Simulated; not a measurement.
# ZrN: the cost of one run

Program: an electronic-structure code. Level of theory: DFT PBEsol, scalar-relativistic, plane waves, PAW. These are calculated values, not measurements.

19 further runs of the same task are left out: 19 set aside as unsound or not needed.

## Step 1: The structure to begin with

The structure is cubic, space group Fm-3m (No. 225). Conventional cell: a = 4.553 Å, b = 4.553 Å, c = 4.553 Å, α = 90.00°, β = 90.00°, γ = 90.00°. Zr (site symmetry m-3m) has 6 N at 2.28 Å as nearest neighbours. Around N (site symmetry m-3m) lie 6 Zr at 2.28 Å.

As a file:

```cif
data_structure
_symmetry_space_group_name_H-M 'P 1'
_symmetry_Int_Tables_number 1
_cell_length_a 3.2193
_cell_length_b 3.2193
_cell_length_c 3.2193
_cell_angle_alpha 60.000
_cell_angle_beta 60.000
_cell_angle_gamma 60.000
_cell_volume 23.59
loop_
_atom_site_label
_atom_site_type_symbol
_atom_site_fract_x
_atom_site_fract_y
_atom_site_fract_z
_atom_site_occupancy
Zr1 Zr 0.00000 0.00000 0.00000 1
N1 N 0.50000 0.50000 0.50000 1
```

It is the result of an earlier relaxation at this level (volume 11.80 Å³/atom; gap on the mesh: none (metal)).

## Step 2: What is varied

The energy is mapped over volume and the cell's shape.

- volume per atom: 7 values from 10.38 to 13.21 Å³
- c/a of the conventional cell: 7 values from 0.886 to 1.128

Nothing else is relaxed (symmetry fixes all fractional coordinates). Energies count from the relaxed crystal. Points are written as (first, second).

## Step 3: Point (10.38 Å³, 1.000)

Contents of input.yaml:

```yaml
crystal:
  lattice:
    - [0.0, 2.1814556953, 2.1814556953]
    - [2.1814556953, 0.0, 2.1814556953]
    - [2.1814556953, 2.1814556953, 0.0]
  atoms:
    - { symbol: Zr, position: [0.0, 0.0, 0.0] }
    - { symbol: "N", position: [0.5, 0.5, 0.5] }
basis:
  ecutwfc: 520.0
kpoints:
  mp_grid: { grid: [18, 18, 18] }
hamiltonian:
  xc: pbesol
  pseudopotentials: { kind: paw, paw: { folder: soft_1 } }
scf:
  occupations: { method: gaussian, width: 0.15 }
output:
  forces: true
  stress: true
  eigenvalues: true
```

Command:

```console
$ dft run input.yaml --threads 1 --pin off --max-ram 2048MiB --backend cpu --events-out ev --progress --plain --runs-dir out
```

Q: Estimate wall time and peak memory on 1 thread of Arm Neoverse N1, shared host.

About 6.3 s, with a peak of 0.33 GiB.
